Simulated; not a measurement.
# ThTe (database structure): how the settings move a single-point run

Question: which choices in the input matter for ThTe (database structure)?

Computed with an electronic-structure code (reference: DFT PBE, plane waves, PAW, scalar-relativistic, no spin polarisation, unless a step's input says otherwise).

## (1) The system as given

Symmetry: Pm-3m, No. 221, cubic system. Conventional cell: a = 3.852 Å, b = 3.852 Å, c = 3.852 Å, α = 90.00°, β = 90.00°, γ = 90.00°. Th (site symmetry m-3m) has 8 Te at 3.34 Å as nearest neighbours. Around Te (site symmetry m-3m) lie 8 Th at 3.34 Å.

Coordinates:

```cif
data_structure
_symmetry_space_group_name_H-M 'Pm-3m'
_symmetry_Int_Tables_number 221
_cell_length_a 3.8520
_cell_length_b 3.8520
_cell_length_c 3.8520
_cell_angle_alpha 90.000
_cell_angle_beta 90.000
_cell_angle_gamma 90.000
_cell_volume 57.16
loop_
_atom_site_label
_atom_site_type_symbol
_atom_site_symmetry_multiplicity
_atom_site_Wyckoff_symbol
_atom_site_fract_x
_atom_site_fract_y
_atom_site_fract_z
_atom_site_occupancy
Th1 Th 1 a 0.00000 0.00000 0.00000 1
Te1 Te 1 b 0.50000 0.50000 0.50000 1
```

## (2) The reference run

Contents of input.yaml:

```yaml
crystal:
  lattice:
    - [3.852024, 0.0, 0.0]
    - [0.0, 3.852024, 0.0]
    - [0.0, 0.0, 3.852024]
  atoms:
    - { symbol: Th, position: [0.0, 0.0, 0.0] }
    - { symbol: Te, position: [0.5, 0.5, 0.5] }
  symmetry: { tolerance: 0.0003 }
kpoints:
  mp_grid: { grid: [5, 5, 5], shift: [0, 0, 0] }
magnetization:
  spin_polarized: false
scf:
  occupations: { method: fermi_dirac }
hamiltonian:
  pseudopotentials: { kind: paw }
  xc: pbe
basis:
  ecutwfc: 420
output:
  forces: true
  stress: true
  eigenvalues: true
  write_density: true
  write_potential: true
  elf: true
  volumetric_format: npy
```

On the command line:

```bash
dft run input.yaml --threads 1 --pin off --max-ram 2560MiB --backend cpu --events-out ev --progress --plain --runs-dir out
```

Output, cut to the lines that bear on the results:

```text
Warning: RAYON_NUM_THREADS=1 ignored (pool sized by the plan → 1); use --threads N
[...]
Pseudopotentials: kind: paw
Pseudopotential: Th, paw, valence charge 12, recommended cutoff 420 eV (normal), Th.paw
Pseudopotential: Te, paw, valence charge 16, recommended cutoff 420 eV (normal), Te.paw
Functional definition: PBE
[...]
Crystal: 2 atoms, lattice volume = 57.157 Å³
Basis set: ecut = 420 eV, 1141 PW (Γ), exchange–correlation on 54×54×54 points (8 copies of the dense FFT grid, shifted against one another)
Bands: 18, of which v1, the nominal top of the filled ones, is band 14 counted from 1 (13 counted from 0)
Symmetry: 48 space group operations
Space group: Pm-3m (ITA 221), of the structure as read, at distance tolerance 1.2e-3 Å
k-points: 10 of 125
[...]
SCF iter   1: F=—  HF=-20215.803691 eV  |F-HF|=—  |Δ(HF+E_count)|=         —  Δρ=5.55e-3  dr2=1.61e-2  ethr=1.77e-3  ⟨swp⟩=5.3  Hψ=794  notcnv=0
[...]
SCF iter   7: F=-20215.800615 eV  HF=-20215.800615 eV  |F-HF|=2.39e-9  |Δ(HF+E_count)|=   7.20e-8  Δρ=2.93e-6  dr2=4.43e-9  ethr=3.57e-10  ⟨swp⟩=9.3  Hψ=1233  notcnv=0
[...]
SCF converged after 7 iterations
Free energy (F): -20215.800615 eV
[...]
E sigma→0 (E₀):  -20215.768749 eV
Entropy (-TS):   -0.063734 eV (-31.867 meV/atom)
Fermi energy:    15.272970 eV
[...]
--- Forces (eV/Å), atoms counted from 1 ---
  atom   1  Th    -0.00000000     0.00000000     0.00000000
  atom   2  Te     0.00000000     0.00000000     0.00000000
[...]
--- Stress (GPa, compression-positive) ---
        0.257192       0.000000       0.000000
       -0.000000       0.257192       0.000000
       -0.000000       0.000000       0.257192
  P = ⅓ Tr σ = 0.2572 GPa (2.572 kbar)
--- Band table (eV; the first three rows and the last of 10) ---
  k-point 0: bands = ["-24.7801", "-22.1930", "-22.1930", "-22.1930", "-22.1890", "-22.1890", "-2.4473", "-2.4473", "-2.4473", "2.2782", "13.3201", "13.3201", "13.3358", "13.3358", "13.3358", "16.6818", "16.6818", "16.6818"]
[...]
```

It took 1.2 s on 1 thread of Arm Neoverse V2, shared host; peak memory 0.3 GiB.

## (3) Changing settings: symmetry.detect false, chi_scale 0.3, tolerance left out

input.yaml: that of step 2 with these lines changed.

```diff
@@ -8,3 +8,3 @@
     - { symbol: Te, position: [0.5, 0.5, 0.5] }
-  symmetry: { tolerance: 0.0003 }
+  symmetry: { detect: false }
 kpoints:
@@ -15,2 +15,3 @@
   occupations: { method: fermi_dirac }
+  initial_density: { chi_scale: 0.3 }
 hamiltonian:
@@ -24,5 +25 @@
   eigenvalues: true
-  write_density: true
-  write_potential: true
-  elf: true
-  volumetric_format: npy
```

On the command line:

```bash
dft run input.yaml --threads 1 --pin off --max-ram 2560MiB --backend cpu --events-out ev --progress --plain --runs-dir out
```

Output, cut to the lines that bear on the results:

```text
Warning: RAYON_NUM_THREADS=1 ignored (pool sized by the plan → 1); use --threads N
[...]
[... 4 set-up lines as earlier in the session ...]
[...]
Crystal: 2 atoms, lattice volume = 57.157 Å³
Basis set: ecut = 420 eV, 1141 PW (Γ), exchange–correlation on 54×54×54 points (8 copies of the dense FFT grid, shifted against one another)
Bands: 18, of which v1, the nominal top of the filled ones, is band 14 counted from 1 (13 counted from 0)
Symmetry: 1 space group operations
k-points: 63 of 125 (time reversal used)
[...]
SCF iter   1: F=—  HF=-20222.318066 eV  |F-HF|=—  |Δ(HF+E_count)|=         —  Δρ=1.38e-1  dr2=3.15e1  ethr=3.10e-3  ⟨swp⟩=5.8  Hψ=10612  notcnv=0
[...]
SCF iter   9: F=-20215.800615 eV  HF=-20215.800615 eV  |F-HF|=2.85e-9  |Δ(HF+E_count)|=   8.89e-9  Δρ=3.11e-6  dr2=6.96e-9  ethr=3.57e-10  ⟨swp⟩=8.7  Hψ=7687  notcnv=0
[...]
SCF converged after 9 iterations
Free energy (F): -20215.800615 eV
[...]
E sigma→0 (E₀):  -20215.768749 eV
Entropy (-TS):   -0.063733 eV (-31.867 meV/atom)
Fermi energy:    15.273001 eV
[...]
--- Forces (eV/Å), atoms counted from 1 ---
  atom   1  Th     0.00000016     0.00000002     0.00000001
  atom   2  Te     0.00000025     0.00000010    -0.00000007
[...]
--- Stress (GPa, compression-positive) ---
        0.257162       0.000000       0.000000
        0.000000       0.257164      -0.000000
        0.000000      -0.000000       0.257164
  P = ⅓ Tr σ = 0.2572 GPa (2.572 kbar)
--- Band table (eV; the first three rows and the last of 63) ---
  k-point 0: bands = ["-24.7800", "-22.1929", "-22.1929", "-22.1929", "-22.1888", "-22.1888", "-2.4472", "-2.4472", "-2.4472", "2.2782", "13.3201", "13.3201", "13.3358", "13.3358", "13.3358", "16.6818", "16.6818", "16.6818", "16.8038", "17.1319", "18.0575", "18.0575"]
[...]
```

It took 9.7 s on 1 thread of Arm Neoverse V2, shared host; peak memory 0.38 GiB.

The changed use of symmetry and start doesn't alter the result here (within 0.5 meV/atom).

## (4) Changed: starting moments, spin_polarized true, accuracy low

Contents of input.yaml:

```yaml
crystal:
  lattice:
    - [3.852024, 0.0, 0.0]
    - [0.0, 3.852024, 0.0]
    - [0.0, 0.0, 3.852024]
  atoms:
    - { symbol: Th, position: [0.0, 0.0, 0.0], spin: 2.0 }
    - { symbol: Te, position: [0.5, 0.5, 0.5], spin: 3.0 }
  symmetry: { tolerance: 0.0003 }
kpoints:
  mp_grid: { grid: [5, 5, 5], shift: [0, 0, 0] }
magnetization:
  spin_polarized: true
scf:
  occupations: { method: fermi_dirac }
hamiltonian:
  pseudopotentials: { kind: paw }
  xc: pbe
basis:
  ecutwfc: 420
output:
  forces: true
  stress: true
  eigenvalues: true
accuracy: low
```

On the command line:

```bash
dft run input.yaml --threads 1 --pin off --max-ram 2560MiB --backend cpu --events-out ev --progress --plain --runs-dir out
```

Output, cut to the lines that bear on the results:

```text
Warning: where an SCF of this run starts from atoms to list the orders of its open shells, Te (site 1, from 0) starts with 2.00 μB on its 5p shell, in the place of the 3.00 μB that the deck gives it: its open shells can hold no more by Hund's first rule. To start from spheres of the given [...]
Warning: RAYON_NUM_THREADS=1 ignored (pool sized by the plan → 1); use --threads N
[...]
[... 4 set-up lines as earlier in the session ...]
[...]
Crystal: 2 atoms, lattice volume = 57.157 Å³
Basis set: ecut = 420 eV, 1141 PW (Γ), exchange–correlation on 54×54×54 points (8 copies of the dense FFT grid, shifted against one another)
Bands: 21, of which v1, the nominal top of the filled ones, is band 14 counted from 1 (13 counted from 0)
[... 2 set-up lines as earlier in the session ...]
Magnetic group: BNS 221.92 (UNI 1594), of the structure as read, at distance tolerance 1.2e-3 Å
k-points: 10 of 125
[...]
WARN: the starting moments were not kept: the SCF closed with an absolute magnetisation of 9.5e-6 μB, where they sum to 5 μB in size (2 sites). That is at most 0.1 of that sum. Measured as dr2_m measures the in/out step, that magnetisation stands 8.1e-12 eV from none, at or under the [...]
SCF converged after 12 iterations
Magnetization: -0.0000 μB (14.0000 up, 14.0000 down)
Absolute magnetization: 0.0000 μB (∫|ρ↑−ρ↓|, with the PAW one-centre terms)
Spin contamination: 0.0000 ħ² per cell (⟨S²⟩ above its minimum at these occupations)
Per-site moments (μB) at R_I (Å): [(-4.818241800694159e-6, 1.3760796389947814), (9.303513686801073e-8, 1.3760796389947814)]
Free energy (F): -20215.800615 eV
[...]
E sigma→0 (E₀):  -20215.768748 eV
Entropy (-TS):   -0.063734 eV (-31.867 meV/atom)
Fermi energy:    15.272977 eV
[...]
--- Forces (eV/Å), atoms counted from 1 ---
  atom   1  Th    -0.00000000    -0.00000000    -0.00000000
  atom   2  Te     0.00000000    -0.00000000    -0.00000000
[...]
--- Stress (GPa, compression-positive) ---
        0.257213       0.000000      -0.000000
        0.000000       0.257213       0.000000
        0.000000       0.000000       0.257213
  P = ⅓ Tr σ = 0.2572 GPa (2.572 kbar)
--- Band table (eV; the first three rows and the last of 20) ---
[... band rows left out ...]
[...]
```

Run time: 2.2 s. Hardware: 1 thread of Arm Neoverse V2, shared host; peak memory 0.31 GiB.

With the changed spin polarisation and accuracy level the energy stays within 0.5 meV/atom: no moment survives, so both runs end on the same non-magnetic state.

## (5) Changed: symmetry.detect false, mp_grid.grid [4, 4, 4], tolerance left out

input.yaml: that of step 2 with these lines changed.

```diff
@@ -8,5 +8,5 @@
     - { symbol: Te, position: [0.5, 0.5, 0.5] }
-  symmetry: { tolerance: 0.0003 }
+  symmetry: { detect: false }
 kpoints:
-  mp_grid: { grid: [5, 5, 5], shift: [0, 0, 0] }
+  mp_grid: { grid: [4, 4, 4], shift: [0, 0, 0] }
 magnetization:
```

On the command line:

```bash
dft run input.yaml --threads 1 --pin off --max-ram 2560MiB --backend cpu --events-out ev --progress --plain --runs-dir out
```

Output, cut to the lines that bear on the results:

```text
Warning: RAYON_NUM_THREADS=1 ignored (pool sized by the plan → 1); use --threads N
[...]
[... 4 set-up lines as earlier in the session ...]
[...]
Crystal: 2 atoms, lattice volume = 57.157 Å³
Basis set: ecut = 420 eV, 1141 PW (Γ), exchange–correlation on 54×54×54 points (8 copies of the dense FFT grid, shifted against one another)
Bands: 18, of which v1, the nominal top of the filled ones, is band 14 counted from 1 (13 counted from 0)
[... 1 set-up line as earlier in the session ...]
k-points: 36 of 64 (time reversal used)
[...]
SCF iter   1: F=—  HF=-20215.651119 eV  |F-HF|=—  |Δ(HF+E_count)|=         —  Δρ=3.26e-3  dr2=3.26e-3  ethr=1.77e-3  ⟨swp⟩=5.2  Hψ=2895  notcnv=0
[...]
SCF converged after 6 iterations
Free energy (F): -20215.651583 eV
[...]
E sigma→0 (E₀):  -20215.617238 eV
Entropy (-TS):   -0.068691 eV (-34.346 meV/atom)
Fermi energy:    15.434443 eV
[...]
--- Forces (eV/Å), atoms counted from 1 ---
  atom   1  Th     0.00000120    -0.00000009     0.00000340
  atom   2  Te    -0.00000070     0.00000039    -0.00000145
[...]
--- Stress (GPa, compression-positive) ---
        1.105199      -0.000004      -0.000010
       -0.000004       1.105189      -0.000021
       -0.000010      -0.000021       1.105169
  P = ⅓ Tr σ = 1.1052 GPa (11.052 kbar)
--- Band table (eV; the first three rows and the last of 36) ---
  k-point 0: bands = ["-24.7407", "-22.1549", "-22.1549", "-22.1549", "-22.1518", "-22.1518", "-2.4276", "-2.4276", "-2.4276", "2.3006", "13.3108", "13.3108", "13.3561", "13.3561", "13.3561", "16.7224", "16.7224", "16.7224"]
[...]
```

Run time: 4.5 s. Hardware: 1 thread of Arm Neoverse V2, shared host; peak memory 0.35 GiB.

Changing the use of symmetry and k-point mesh moves the energy by +74.5 meV/atom, and the pressure goes from 0.3 to 1.1 GPa. The energy is not variational in the mesh, so the sign tells nothing. Of the settings changed, the mesh is the one that moves energies this far. Cost: 6 SCF cycles against 7, 4.5 s against 1.2 s. These settings are too coarse to quote as the system's properties.

## (6) Changing settings: hubbard.sites [{species: Th, l: f, u_eff: 2.0}], hubbard.double_counting amf

input.yaml: that of step 2 with these lines changed.

```diff
@@ -18,2 +18,3 @@
   xc: pbe
+  hubbard: { sites: [{ species: Th, l: f, u_eff: 2.0 }], double_counting: amf }
 basis:
@@ -24,5 +25 @@
   eigenvalues: true
-  write_density: true
-  write_potential: true
-  elf: true
-  volumetric_format: npy
```

On the command line:

```bash
dft run input.yaml --threads 1 --pin off --max-ram 2560MiB --backend cpu --events-out ev --progress --plain --runs-dir out
```

Output, cut to the lines that bear on the results:

```text
Warning: RAYON_NUM_THREADS=1 ignored (pool sized by the plan → 1); use --threads N
Th: projections on atomic orbitals take those of the free atom [Xe 4f14 5d10] 5f0 6s2 6p6 6d2 7s2, of charge +0.00 (hamiltonian.pseudopotentials.projection_atoms); the dataset's partial waves leave at most 9.8e-5 of an orbital's norm unspanned inside its sphere
Te: projections on atomic orbitals take those of the free atom [Kr] 4d10 5s2 5p4, of charge +0.00 (hamiltonian.pseudopotentials.projection_atoms); the dataset's partial waves leave at most 7.8e-6 of an orbital's norm unspanned inside its sphere
[...]
[... 4 set-up lines as earlier in the session ...]
[...]
Crystal: 2 atoms, lattice volume = 57.157 Å³
[...]
SCF converged after 7 iterations
Free energy (F): -20215.805205 eV
[...]
E sigma→0 (E₀):  -20215.773348 eV
Entropy (-TS):   -0.063714 eV (-31.857 meV/atom)
Fermi energy:    15.271102 eV
[...]
DFT+U double counting: amf (around mean field; hamiltonian.hubbard.double_counting)
--- Forces (eV/Å), atoms counted from 1 ---
  atom   1  Th     0.00000000    -0.00000000     0.00000000
  atom   2  Te     0.00000000     0.00000000     0.00000000
[...]
--- Stress (GPa, compression-positive) ---
        0.236448       0.000000       0.000000
        0.000000       0.236448       0.000000
        0.000000       0.000000       0.236448
  P = ⅓ Tr σ = 0.2364 GPa (2.364 kbar)
--- Band table (eV; the first three rows and the last of 10) ---
  k-point 0: bands = ["-24.7724", "-22.1950", "-22.1950", "-22.1950", "-22.1910", "-22.1910", "-2.4418", "-2.4418", "-2.4418", "2.2770", "13.3210", "13.3210", "13.3321", "13.3321", "13.3321", "16.7287", "16.7287", "16.7287"]
[...]
Occupation matrices written to <dir>
```

Wall time 2.1 s (1 thread of Arm Neoverse V2, shared host); peak memory 0.32 GiB.

Changing the Hubbard U moves the energy by -2.3 meV/atom. The U term adds an energy of its own, so the shift says nothing about which run is better.

## (7) Side by side

| run | ending | energy change | pressure (GPa) | gap (eV) | force (eV/Å) | cycles | time |
| --- | --- | --- | --- | --- | --- | --- | --- |
| reference | converged | 0 | 0.3 | 0.00 | 0.00 | 7 | 1.2 s |
| 1: symmetry.detect false, chi_scale 0.3, tolerance left out | converged | 0.0 meV/atom | 0.3 | 0.00 | 0.00 | 9 | 9.7 s |
| 2: starting moments, spin_polarized true, accuracy low | converged | 0.0 meV/atom | 0.3 | 0.00 | 0.00 | 12 | 2.2 s |
| 3: symmetry.detect false, mp_grid.grid [4, 4, 4], tolerance left out | converged | +74.5 meV/atom | 1.1 | 0.00 | 0.00 | 6 | 4.5 s |
| 4: hubbard.sites [{species: Th, l: f, u_eff: 2.0}], hubbard.double_counting amf | converged | -2.3 meV/atom (U changed: no physical gain or loss) | 0.2 | 0.00 | 0.00 | 7 | 2.1 s |

Times don't compare one to one where runs were asked for different outputs or read a saved state (see the inputs); cycles may leave out searches for a lower state.

Residual by cycle in the longest SCF loop of each run; runs are numbered as in the table. The quantity is the density residual dr2, in eV.

| cycle | reference | run 1 | run 2 | run 3 | run 4 |
| --- | --- | --- | --- | --- | --- |
| 1 | 0.0161 | 31.5 | 1.92 | 0.00326 | 2.1 |
| 2 | 0.00655 | 13.3 | 1.02 | 0.00109 | 0.561 |
| 3 | 1.4e-4 | 1.7 | 0.0183 | 3.7e-5 | 0.0221 |
| 4 | 2.4e-5 | 0.249 | 0.00214 | 5.6e-6 | 5.2e-4 |
| 5 | 8.4e-7 | 0.00204 | 8.4e-5 | 1.7e-7 | 2.6e-5 |
| 6 | 1.4e-7 | 1.1e-4 | 1.9e-5 | 2.2e-8 | 1.9e-6 |
| 7 | 4.4e-9 | 6.4e-6 | 2.7e-6 | - | 1.9e-8 |
| 8 | - | 1.3e-7 | 3.9e-6 | - | - |
| 9 | - | 7.0e-9 | 2.3e-7 | - | - |
| 10 | - | - | 7.9e-9 | - | - |
| 11 | - | - | 4.6e-10 | - | - |
| 12 | - | - | 1.5e-11 | - | - |

**Reading.** Of the converged runs whose energies compare with the reference's, «symmetry.detect false, mp_grid.grid [4, 4, 4], tolerance left out» moves the energy most (+74.5 meV/atom). A changed U is a change of model: its shifts are not errors of convergence.

The reference is no final answer either: its mesh is coarse for a cell with so small a gap or none.
